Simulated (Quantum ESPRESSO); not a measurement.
# La3In: phonons with PBE

La3In:

```
La In
1.0
     5.11000    0.00000    0.00000
     0.00000    5.11000    0.00000
     0.00000    0.00000    5.11000
La In
3 1
Direct
  0.50000 0.50000 0.00000
  0.50000 0.00000 0.50000
  0.00000 0.50000 0.50000
  0.00000 0.00000 0.00000
```

```yaml
Program: Quantum ESPRESSO 7.5
Task: phonons
Functional: PBE
Potentials_or_basis: GBRV 1.5 PBE
Cutoff: 612 eV
Density_cutoff: 4898 eV
k_mesh: 5 × 5 × 5
Occupations: cold, width 0.136 eV
Spin: no spin polarisation
Mixing_beta: 0.5
Most_SCF_iterations: 120
SCF_threshold: 8e-10 Ry
```

The relaxed volume is 32.69 Å³/atom and the relaxed cell is a = 5.075 Å, b = 5.075 Å, c = 5.075 Å, α = 90.00°, β = 90.00°, γ = 90.00°. The space group after relaxing (to 0.05 Å) is Pm-3m (No. 221) and the pressure after relaxing is 0.0 GPa. The band gap on the k mesh is none (metal or under the smearing width) and the highest phonon frequency at Γ is 104 cm⁻¹.

The path:
| step | energy change (eV) | largest force (eV/Å) | pressure (GPa) | volume (Å³) |
| --- | --- | --- | --- | --- |
| 1 | 0.0000 | 0.0000 | -0.81 | 133.43 |
| 2 | -0.0025 | 0.0000 | -0.65 | 132.88 |
| 3 | -0.0052 | 0.0000 | -0.41 | 132.07 |
| 4 | -0.0069 | 0.0000 | -0.03 | 130.84 |
| 5 | -0.0069 | 0.0000 | 0.00 | 130.74 |

Final structure:
```yaml
crystal:
  lattice:
    - [5.07545, 0.00000, 0.00000]
    - [0.00000, 5.07545, 0.00000]
    - [0.00000, 0.00000, 5.07545]
  atoms:
    - { symbol: La, position: [0.50000, 0.50000, 0.00000] }
    - { symbol: La, position: [0.50000, 0.00000, 0.50000] }
    - { symbol: La, position: [0.00000, 0.50000, 0.50000] }
    - { symbol: In, position: [0.00000, 0.00000, 0.00000] }
```

Levels at points of the mesh, in eV from the Fermi level:
```csv
k point,band 19,band 20,band 21,band 22,band 23,band 24,band 25,band 26,band 27,band 28
"(0.00, 0.00, 0.00)",-2.64,-0.94,-0.94,-0.89,-0.89,-0.89,0.81,0.81,0.81,1.56
```

Phonon frequencies in cm⁻¹ (negative: imaginary):
| q point | frequencies |
| --- | --- |
| (0.000, 0.000, 0.000) | 3 3 3 31 31 31 84 84 84 104 104 104 |

Optical modes at Γ, degenerate ones joined:
| cm⁻¹ | components | symmetry | active in |
| --- | --- | --- | --- |
| 31 | 3 | T2u | silent |
| 84 | 3 | T1u | IR |
| 104 | 3 | T1u | IR |

It took 27 min on 1 thread of Intel(R) Xeon(R) Platinum 8488C (Sapphire Rapids), with other jobs on the host, peak memory 1 GiB.

Caveat: the mesh is thin for the phonons of a metal. The run has no spin-orbit coupling, so splittings on La are missing.
